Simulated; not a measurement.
CaC₂ (C2/m) from a database structure at its r2SCAN geometry, run in a PAW code at 4 levels of theory. Calculated for a static, non-magnetic cell.

The r2SCAN input:
```yaml
crystal:
  lattice:
    - [3.5834058904, -1.9126339351, -9.85478e-05]
    - [3.5834058904, 1.9126339351, -9.85478e-05]
    - [-2.1671634899, 0.0, 7.0722001477]
  atoms:
    - { symbol: Ca, position: [0.796913029, 0.796913029, 0.7534079786] }
    - { symbol: Ca, position: [0.203086971, 0.203086971, 0.2465920214] }
    - { symbol: C, position: [0.0792642227, 0.0792642227, 0.564122582] }
    - { symbol: C, position: [0.9207357773, 0.9207357773, 0.435877418] }
    - { symbol: C, position: [0.4519050697, 0.4519050697, 0.058175017] }
    - { symbol: C, position: [0.5480949303, 0.5480949303, 0.941824983] }
kpoints:
  mp_grid: { grid: [8, 8, 4] }
  band_path:
    path:
      - [0.0, 0.0, 0.0]
      - [-0.3279107532, 0.3279107532, 0.0]
      - [-0.6720892468, -0.3279107532, 0.0]
      - [-0.5, -0.5, 0.0]
      - [-0.5, -0.5, 0.5]
      - [-0.6942083033, -0.3057916967, 0.5]
      - [-0.3057916967, 0.3057916967, 0.5]
      - [0.0, 0.0, 0.5]
      - [-0.5, 0.0, 0.5]
      - [0.364583, 0.375, -0.25]
      - [0.0, 0.5, 0.5]
    npoints: 1
hamiltonian:
  xc: r2scan
scf:
  occupations: { method: fixed }
  n_extra_bands: 5
output:
  forces: true
  stress: true
  eigenvalues: true
```

Main results, then, where recorded, the levels near the gap in eV from the Fermi energy (columns number the bands from 0), one row a point of the path (Γ, C, C₂, Y₂, M₂, D, D₂, A, L₂, (0.365, 3/8, -1/4), L₂):
```
Crystal: 6 atoms, lattice volume = 96.941 Å³
Symmetry: 4 space group operations
Space group: C2/m (ITA 12)
```
```
Basis set: ecut = 500 eV, 2465 PW (Γ)
k-points: 78 of 256
SCF converged after 6 iterations
Free energy (F): -4650.878853 eV
Fermi energy:    4.025240 eV
--- Forces (eV/Å), atoms counted from 1 ---
  atom   1  Ca    -0.00448      0.00000      0.00067
  atom   2  Ca      0.00448      0.00000    -0.00067
  atom   3  C     -0.00063      0.00000      0.00036
  atom   4  C       0.00063      0.00000    -0.00036
  atom   5  C     -0.00359      0.00000    -0.00110
  atom   6  C       0.00359      0.00000      0.00110
--- Stress (GPa, compression-positive) ---
       -0.009405       0.000000       0.009198
        0.000000      -0.034032       0.000000
        0.009198       0.000000      -0.000089
  P = ⅓ Tr σ = -0.0145 GPa (-0.145 kbar)
```
```tsv
band_14	band_15	band_16	band_17	band_18	band_19	band_20
-0.812	-0.757	-0.478	-0.232	3.535	4.476	5.292
-1.628	-1.476	-0.465	-0.069	4.803	4.851	5.853
-1.628	-1.476	-0.465	-0.069	4.803	4.851	5.853
-1.146	-0.785	-0.589	-0.140	4.598	5.867	5.965
-1.120	-0.816	-0.164	-0.055	5.103	5.580	6.015
-1.488	-1.287	-0.348	-0.281	4.072	5.000	5.565
-1.488	-1.287	-0.348	-0.281	4.072	5.000	5.565
-0.822	-0.521	-0.245	-0.209	4.056	4.392	5.244
-1.117	-0.933	-0.631	-0.491	2.617	4.838	6.265
-1.089	-0.757	-0.274	0.000	4.964	5.633	5.703
-1.117	-0.933	-0.631	-0.491	2.617	4.838	6.265
```

The r2SCAN gap is indirect, 2.62 eV (k = (3/8, 3/8, -1/4) to L₂), below the direct gap of 3.11 eV at L₂.

r2SCANh. Against the first input these blocks differ (the band path and keys that only write files left aside):
```yaml
kpoints:
  mp_grid: { grid: [4, 4, 2] }
hamiltonian:
  xc: r2scanh
```

```
Basis set: ecut = 500 eV, 2465 PW (Γ)
k-points: 14 of 32
hybrid outer 1: dexx = +8.443e-4 eV, tail = 7.27e-7 eV
hybrid outer 2: dexx = +4.112e-9 eV, tail = 2.49e-9 eV, Δε = 2.99e-4 eV, ΔF = 4.26e-4 eV/Å
hybrid SCF converged: 2 outer / 9 inner (+3 warm-up)
Free energy (F): -4650.469511 eV
Fermi energy:    3.480192 eV
--- Forces (eV/Å), atoms counted from 1 ---
  atom   1  Ca    -0.00646      0.00000      0.00244
  atom   2  Ca      0.00646      0.00000    -0.00244
  atom   3  C     -0.21968      0.00000    -0.23023
  atom   4  C       0.21968      0.00000      0.23023
  atom   5  C       0.21761      0.00000    -0.21258
  atom   6  C     -0.21761      0.00000      0.21258
--- Stress (GPa, compression-positive) ---
       -0.570163       0.000000      -0.010677
        0.000000       0.064505       0.000000
       -0.010677       0.000000      -0.632035
  P = ⅓ Tr σ = -0.3792 GPa (-3.792 kbar)
```
```tsv
band_14	band_15	band_16	band_17	band_18	band_19	band_20
-0.666	-0.607	-0.433	-0.054	4.425	5.405	6.162
-1.522	-1.359	-0.428	-0.010	5.712	5.767	6.814
-1.522	-1.359	-0.428	-0.010	5.712	5.767	6.814
-1.004	-0.635	-0.558	-0.090	5.467	6.855	6.868
-0.979	-0.664	-0.100	0.000	6.021	6.473	7.012
-1.367	-1.163	-0.294	-0.241	4.956	5.918	6.509
-1.367	-1.163	-0.294	-0.241	4.956	5.918	6.509
-0.662	-0.350	-0.134	-0.098	4.943	5.284	6.201
-0.981	-0.790	-0.603	-0.462	3.450	5.745	7.216
-0.947	-0.601	-0.205	0.058	5.868	6.549	6.674
-0.981	-0.790	-0.603	-0.462	3.450	5.745	7.216
```

With r2SCANh the valence top lies at k = (0.365, 3/8, -1/4) and the conduction bottom at L₂, 3.39 eV higher; the smallest vertical gap, at L₂, is 3.91 eV. The mean pressure at these positions is -0.4 GPa, compression counted positive. The stress of a hybrid is loosely converged here.

HSE06. Against the first input these blocks differ (the band path and keys that only write files left aside):
```yaml
kpoints:
  mp_grid: { grid: [4, 4, 2] }
hamiltonian:
  xc: hse06
```

```
Basis set: ecut = 420 eV, 1897 PW (Γ)
k-points: 14 of 32
Exchange kernel: α = 0.2500, screened, ω = 0.2079 Å⁻¹, Wigner–Seitz truncation, v(0) = 1027.8422 eV·Å³, q-mesh 4×4×2
hybrid outer 1: dexx = +1.535e-2 eV, tail = 3.39e-5 eV
hybrid outer 2: dexx = +9.554e-7 eV, tail = 1.69e-8 eV, Δε = 1.54e-3 eV, ΔF = 3.19e-3 eV/Å
hybrid SCF converged: 2 outer / 11 inner (+3 warm-up)
Free energy (F): -4639.139471 eV
Fermi energy:    3.363618 eV
--- Forces (eV/Å), atoms counted from 1 ---
  atom   1  Ca    -0.03103      0.00000      0.00167
  atom   2  Ca      0.03103      0.00000    -0.00167
  atom   3  C     -0.22123      0.00000    -0.22814
  atom   4  C       0.22123      0.00000      0.22814
  atom   5  C       0.18638      0.00000    -0.19917
  atom   6  C     -0.18638      0.00000      0.19917
--- Stress (GPa, compression-positive) ---
       -0.375128       0.000000       0.033047
        0.000000       0.348010       0.000000
        0.033046       0.000000      -0.375708
  P = ⅓ Tr σ = -0.1343 GPa (-1.343 kbar)
```
```tsv
band_14	band_15	band_16	band_17	band_18	band_19	band_20
-0.626	-0.570	-0.503	0.000	4.612	5.603	6.311
-1.509	-1.348	-0.506	-0.064	5.872	5.944	7.010
-1.509	-1.348	-0.506	-0.064	5.872	5.944	7.010
-0.969	-0.642	-0.596	-0.154	5.575	6.956	7.102
-0.947	-0.621	-0.151	-0.060	6.163	6.587	7.245
-1.349	-1.149	-0.353	-0.315	5.120	6.094	6.674
-1.349	-1.149	-0.353	-0.315	5.120	6.094	6.674
-0.619	-0.295	-0.146	-0.111	5.118	5.465	6.428
-0.959	-0.762	-0.687	-0.550	3.594	5.900	7.388
-0.914	-0.555	-0.249	0.001	6.011	6.680	6.891
-0.959	-0.762	-0.687	-0.550	3.594	5.900	7.388
```

The HSE06 gap is indirect, 3.59 eV (k = (0.365, 3/8, -1/4) to L₂), below the direct gap of 4.14 eV at L₂. The mean stress, -0.1 GPa, is small, and the program warns that its thresholds are loose for a hybrid's stress.

DDH-PBE0. Against the first input these blocks differ (the band path and keys that only write files left aside):
```yaml
crystal:
  # lattice and atoms as above
  host: atoms
kpoints:
  mp_grid: { grid: [4, 4, 2] }
hamiltonian:
  xc:
    exchange: pbe
    correlation: pbe
    exx: { coeff: inverse_dielectric }
```

```
ε∞ on k-mesh 4×4×2 of a primitive cell: xx 4.0905, yy 3.5348, zz 4.0228; 3/Tr ε∞, of that cell with its empty space = 0.2575516820608701
Basis set: ecut = 420 eV, 1897 PW (Γ)
k-points: 14 of 32
hybrid outer 1: dexx = +2.282e-2 eV, tail = 6.09e-5 eV
hybrid outer 2: dexx = +3.981e-6 eV, tail = 3.78e-8 eV, Δε = 2.49e-3 eV, ΔF = 2.69e-3 eV/Å
hybrid SCF converged: 2 outer / 12 inner (+3 warm-up)
Free energy (F): -4639.933608 eV
Fermi energy:    2.947646 eV
--- Forces (eV/Å), atoms counted from 1 ---
  atom   1  Ca    -0.03002      0.00000      0.00149
  atom   2  Ca      0.03002      0.00000    -0.00149
  atom   3  C     -0.26368      0.00000    -0.27282
  atom   4  C       0.26368      0.00000      0.27282
  atom   5  C       0.23096      0.00000    -0.24064
  atom   6  C     -0.23096      0.00000      0.24064
--- Stress (GPa, compression-positive) ---
       -0.537149       0.000000       0.025904
        0.000000       0.302322       0.000000
        0.025903       0.000000      -0.547642
  P = ⅓ Tr σ = -0.2608 GPa (-2.608 kbar)
```
```tsv
band_14	band_15	band_16	band_17	band_18	band_19	band_20
-0.636	-0.580	-0.539	0.000	5.417	6.421	7.113
-1.545	-1.375	-0.542	-0.093	6.687	6.761	7.843
-1.545	-1.375	-0.542	-0.093	6.687	6.761	7.843
-0.988	-0.682	-0.610	-0.189	6.368	7.764	7.941
-0.964	-0.636	-0.177	-0.091	6.970	7.384	8.085
-1.376	-1.173	-0.384	-0.350	5.929	6.911	7.502
-1.376	-1.173	-0.384	-0.350	5.929	6.911	7.502
-0.630	-0.303	-0.159	-0.125	5.925	6.272	7.256
-0.978	-0.776	-0.728	-0.588	4.378	6.717	8.214
-0.931	-0.569	-0.278	-0.025	6.815	7.486	7.724
-0.978	-0.776	-0.728	-0.588	4.378	6.717	8.214
```

DDH-PBE0 gives an indirect gap of 4.38 eV, from Γ to L₂; the least direct gap is 4.97 eV at L₂. With the atoms held, the mean pressure is -0.3 GPa (compression positive). (The program warns that its thresholds are loose for a hybrid's stress.)

Small level splittings and stresses of the hybrids carry the error of their coarser meshes.

Totals of different functionals can't be compared.

Run times: 8 timed runs behind this (inputs of 6 atoms) took 6.8 to 84 s of wall time each (median 48 s), on 4 threads of Intel Xeon Platinum 8259CL (Skylake/Cascade Lake). Of these: PBE band structure, 6.8 s; r2SCAN single point, 8.9 s; PBE relaxation, 19 s; r2SCAN relaxation, 41 s; HSE06 single point, 66 s; r2SCANh single point, 82 s. Launch command: `dft run input.yaml --threads 4 --pin off --max-ram 5529MiB --backend cpu --events-out ev --progress --plain --runs-dir out`. This isn't a like-for-like benchmark. The machines were shared, and the program was a development build.
